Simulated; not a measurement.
## GdZn (Pm-3m): couplings from the magnetic force theorem

Geometry: a structure as deposited in COD, repeated to hold the magnetic orders; nothing is relaxed.

Settings: PBE, 7×7×4 k mesh, Fermi–Dirac smearing of 0.025 eV. PAW means the program on its default frozen-core files. Site moments are integrated in spheres about the atoms.

The input and its command:

```yaml
crystal:
  lattice:
    - [3.618, 0.0, 0.0]
    - [0.0, 3.618, 0.0]
    - [0.0, 0.0, 7.236]
  atoms:
    - { symbol: Gd, position: [0.0, 0.0, 0.0], spin: 7.1 }
    - { symbol: Gd, position: [0.0, 0.0, 0.5], spin: -7.1 }
    - { symbol: Zn, position: [0.5, 0.5, 0.25] }
    - { symbol: Zn, position: [0.5, 0.5, 0.75] }
magnetization:
  spin_polarized: true
kpoints:
  mp_grid: { grid: [7, 7, 4] }
scf:
  occupations: { method: fermi_dirac, width: 0.025 }
  lower_state_search: "off"
hamiltonian:
  xc: pbe
  pseudopotentials: { kind: paw }
output:
  eigenvalues: false
  eigenstates:
    nscf_kmesh: { grid: [7, 7, 4] }
    top_band: c66
    exchange_couplings: { magnetic: [{ species: Gd }] }
  write_density: true
  write_potential: true
  elf: true
  volumetric_format: npy
```

Command: `dft run input.yaml --threads 2 --pin off --max-ram 6144MiB --backend cpu --events-out ev --progress --plain --runs-dir out`

Site moments (μB): Gd1 7.08, Gd2 -7.08, Zn3 0.00, Zn4 0.00. Cell moment 0.00 μB.

Couplings come from the force theorem (directions of the magnetic atoms constrained, all else relaxed) on a 7×7×4 mesh, with E = −Σ J e_i·e_j over ordered pairs of unit vectors, so positive J favours parallel moments.

```csv
pair,count,J PAW (meV)
"Gd1–Gd at 3.62 Å, set 1",4,+6.33
"Gd1–Gd at 3.62 Å, set 2",2,+6.96
"Gd1–Gd at 5.12 Å, set 1",4,+1.85
"Gd1–Gd at 5.12 Å, set 2",8,+2.52
Gd1–Gd at 6.27 Å,8,+2.09
"Gd1–Gd at 7.24 Å, set 1",4,+0.52
"Gd1–Gd at 7.24 Å, set 2",2,+1.05
"Gd1–Gd at 8.09 Å, set 1",8,+0.64
"Gd1–Gd at 8.09 Å, set 2",8,+1.29
"Gd1–Gd at 8.09 Å, set 3",8,+0.90
```

Pairs at one distance with different couplings are listed as sets.

The program reports that this state isn't the lowest of its own couplings.

The couplings come from one mesh, and their convergence in k wasn't tested.

Without U a semilocal functional puts the f levels too near the Fermi level, which can change moments and the order of magnetic states; site and cell moments are spin moments. The runs typed with the search for lower states off end where their start leads. Spin–orbit coupling is left out although heavy atoms are present. With open f shells a run can end in a state that isn't the lowest. These are results for the start and cell typed. The real compound can order otherwise, in a larger cell, or not at all, since semilocal functionals at zero temperature often overstate magnetism.

The run behind this (4 atoms in its input) took 2.3 min of wall time on 2 threads of Intel Xeon Platinum 8488C (Sapphire Rapids), with a peak memory of 1.6 GiB. The host was shared, and the program was a development build.
